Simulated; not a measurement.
## BeSe: equation of state with HSE06

The system is BeSe.

```
CELL_PARAMETERS angstrom
0.00000 2.53500 2.53500
2.53500 0.00000 2.53500
2.53500 2.53500 0.00000
ATOMIC_POSITIONS crystal
Se 0.75000 0.75000 0.75000
Be 0.00000 0.00000 0.00000
```

- Program: an electronic-structure code
- Task: equation of state
- Functional: HSE06
- Potentials or basis: built-in PAW
- Cutoff: 420 eV
- Density cutoff: 1680 eV
- k mesh: 6 × 6 × 6
- Occupations: fermi-dirac, width 0.05 eV
- Spin: no spin polarisation

```yaml
Equilibrium_volume: 17.05 Å³/atom
Bulk_modulus: 81 GPa
Pressure_derivative_of_the_bulk_modulus: 3.8
```

Energy against volume, from the lowest point:
| volume (Å³/atom) | energy (meV/atom) |
| --- | --- |
| 15.313 | 52.79 |
| 15.639 | 33.61 |
| 15.965 | 19.15 |
| 16.290 | 8.99 |
| 16.616 | 2.72 |
| 16.942 | 0.00 |
| 17.268 | 0.54 |

All runs of the series together: 86 s on 2 threads of AMD EPYC 7R13 Processor (Zen 3), on a shared host.

Caveat: the PAW data sets were made with another functional, which shifts forces and pressure a little. Zero-point motion and thermal expansion aren't in these numbers.
